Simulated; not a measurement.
**How much do the gradients of Li2H6PtO6 depend on the method?**

Cell: a computed structure from the Materials Project (it need not be an observed phase), taken as it stands.

Space group P-3 (No. 147); a = 5.5047, c = 4.8248 Å, γ = 120.00°.

| site | Wyckoff | site symmetry | x | y | z |
| --- | --- | --- | --- | --- | --- |
| Li | 2d | 3.. | 0.3333 | 0.6667 | 0.9440 |
| H | 6g | 1 | 0.6538 | 0.7757 | 0.3852 |
| Pt | 1a | -3.. | 0.0000 | 0.0000 | 0.0000 |
| O | 6g | 1 | 0.6879 | 0.6872 | 0.2258 |

One atom of each set is listed.

First run. The numbers come from a DFT calculation (PBE, plane waves and PAW, scalar-relativistic, 420 eV cutoff, Γ-centred 5×5×5 k-points, Fermi–Dirac smearing 0.02 eV).

```tsv
site	V_zz (10²¹ V/m²)	η
Li	0.047	0.00
H	3.91	0.08
Pt	1.27	0.00
O	-13.32	0.72
```

Second run. The same atoms and settings, except that spin–orbit coupling is included (fully relativistic PAW files).

(1) What does the second run give?

Results:

(1) 

```
site    V_zz     η  change of V_zz
  Li   0.046  0.00            0.00
   H    3.91  0.08            0.00
  Pt    0.86  0.00           -0.41
   O  -13.15  0.73           +0.17
```

The largest change of V_zz is on Pt, from 1.27 to 0.86. In per cent, |V_zz| changes by 0 on H, -32 on Pt, -1 on O (all sites that start above 0.5).

Cost: of two timed runs behind this (inputs of 15 atoms), the shorter took 17 s of wall time and the longer 86 s, on one thread of AMD EPYC 7R43 (Zen 3). Launch command: `dft run input.yaml --threads 1 --pin off --max-ram 2560MiB --backend cpu --events-out ev --progress --plain --runs-dir out`. The hosts were shared with other jobs. The program was a development build.
